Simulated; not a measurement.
A run of the program:

The input input.yaml:

```yaml
crystal:
  lattice:
    - [5.4279, 0.0, 0.0]
    - [0.0, 6.1834, 0.0]
    - [0.0, 0.0, 2.9685]
  atoms:
    - { symbol: Ru, position: [0.5, 0.5, 0.5] }
    - { symbol: Ru, position: [0.0, 0.0, 0.0] }
    - { symbol: As, position: [0.33, 0.8666, 0.5] }
    - { symbol: As, position: [0.67, 0.1334, 0.5] }
    - { symbol: As, position: [0.83, 0.6334, 0.0] }
    - { symbol: As, position: [0.17, 0.3666, 0.0] }
hamiltonian:
  xc: lda
  pseudopotentials: { kind: paw }
kpoints:
  mp_grid: { grid: [5, 5, 9] }
scf:
  occupations: { method: fermi_dirac, width: 0.05 }
output:
  forces: true
  stress: true
  eigenvalues: true
relax:
  f_tol: 0.01
  max_steps: 40
  cell: { stress_tol: 0.05 }
```

Potentials or basis: built-in PAW.

Run with:

```sh
$ dft run input.yaml --threads 2 --pin off --max-ram 5632MiB --backend cpu --events-out ev --progress --plain --runs-dir out
```

Hardware: 2 threads of Intel(R) Xeon(R) Platinum 8259CL CPU @ 2.50GHz (Skylake/Cascade Lake), with other jobs on the host.

Task: Estimate the wall time of this run.

Result: It took 43 s on 2 threads of Intel(R) Xeon(R) Platinum 8259CL CPU @ 2.50GHz (Skylake/Cascade Lake), with other jobs on the host, peak memory 0.56 GiB. Counts: scf iterations 36, plane waves 1887, k points 45, bands 56, ion steps 6.
